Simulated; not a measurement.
## Li3Sb: pressure against volume

Li3Sb, Fm-3m, a = 6.381 Å. The structure is a COD entry; whether it is the stable form wasn't checked. The program: LDA, PAW, 420 eV, Γ-centred 8×8×8 mesh on 4 atoms, Gaussian smearing 0.02 eV; no spin polarisation. Symmetry fixes shape and atoms, so the cell is only scaled; pressure is positive in compression.

| V (Å³/atom) | P (GPa) |
| --- | --- |
| 14.288 | 6.05 |
| 14.775 | 4.19 |
| 15.262 | 2.58 |
| 15.749 | 1.19 |
| 16.237 | 0.00 |
| 16.724 | ? |
| 17.211 | -1.93 |
| 17.860 | -2.94 |

Task: Take V0 = 16.237 Å³/atom, fit the third-order Birch–Murnaghan form to the other rows, and predict the missing pressure.

Result: With the Eulerian strain f = ½[(V0/V)^(2/3) − 1] and y = P/[3f(1 + 2f)^(5/2)], the form is the line y = B0 + 1.5 B0 (B0′ − 4) f. Rows (f, y): 0.04449, 36.6; 0.03246, 36.8; 0.02107, 36.8; 0.01028, 36.7; -0.01905, 37.2; -0.03077, 37.3. Means f = 0.009747, y = 36.900; Σ(Δf)² = 0.004322, ΣΔfΔy = -0.03878; the slope is their ratio. y = 36.99 − 8.972 f GPa, so B0 = 37.0 GPa and B0′ = 4 + 2 × (-8.972)/(3 × 36.99) = 3.84. At V = 16.724, f = -0.00975, y = 37.08 and P = -1.03 GPa. The run gave -1.04 GPa, so the fit is 0.01 GPa too high, within twice the rms miss on the fitted rows (0.006 GPa).

Cost: 8 runs of about 0.39 core-minutes in all, on Arm Neoverse V1 (shared hosts).